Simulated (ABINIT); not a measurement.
A run of ABINIT 10.8.3 (patched build) is set up as follows.

Contents of run.abi:

```
ndtset 2

pp_dirpath "./"
pseudos "In.GGA_PBE-JTH_sp.xml, As.GGA_PBE-JTH_sp.xml"

acell 3*1.0
rprim
     8.1473646477     0.0000000000     0.0000000000
    -4.0736823240     7.0558247588     0.0000000000
     0.0000000000     0.0000000000    13.3958633024
ntypat 2
znucl 49 33
natom 4
typat 1 1 2 2
xcart
    -0.0000000002     2.4891877778     0.0041691984
     2.1556998504     1.2445938887     3.5485619884
    -0.0000000002     2.4891877778     2.6576697869
     2.1556998504     1.2445938887     6.2020625769 Angstrom

ecut 15.0
pawecutdg 30.0

ixc -106132

occopt 3
tsmear 0.05 eV

nstep 100

iomode 3
prtwf 0
prteig 0
prtebands 0
enunit 1
prtden1 1

kptopt1 1
ngkpt1 7 7 4
nshiftk1 1
shiftk1 0.0 0.0 0.0
nband1 12
tolvrs1 1.0e-9

iscf2 -2
getden2 1
nband2 16
nbdbuf2 2
tolwfr2 1.0e-12
kptopt2 -7
ndivsm2 8
prteig2 1
kptbounds2
     0.0000000000     0.0000000000     0.0000000000
     0.5000000000     0.0000000000     0.0000000000
     0.3333333333     0.3333333333     0.0000000000
     0.0000000000     0.0000000000     0.0000000000
     0.0000000000     0.0000000000     0.5000000000
     0.5000000000     0.0000000000     0.5000000000
     0.3333333333     0.3333333333     0.5000000000
     0.0000000000     0.0000000000     0.5000000000
```

Potentials or basis: JTH PAW PBE v2.0 sp.

The run is started by

```console
$ abinit run.abi > log 2>&1
```

**Question.** Estimate the largest force.

**Answer.** 0.016 eV/Å.

**Question.** Predict the band gap on the k mesh.

**Answer.** None (metal or under the smearing width).

Forces on the atoms (eV/Å):
```
In   0.000  0.000  0.016
In   0.000  0.000  0.016
As   0.000  0.000 -0.016
As   0.000  0.000 -0.016
```

Caveat: the PAW data sets were made with another functional, which shifts forces and pressure a little; spin-orbit coupling is left out, which moves the levels of the heavy elements; this set keeps more shells in the core, which shifts pressures and gaps; this crystal is a semiconductor, whose small gap the functional closes, so the metal is an error of the method; the atomic spheres overlap.

Run time: the BP86 band structure behind this (4 atoms in its input) took 58 s of wall time on one thread of Arm Neoverse V2. The host was shared with other jobs, which can slow a run.
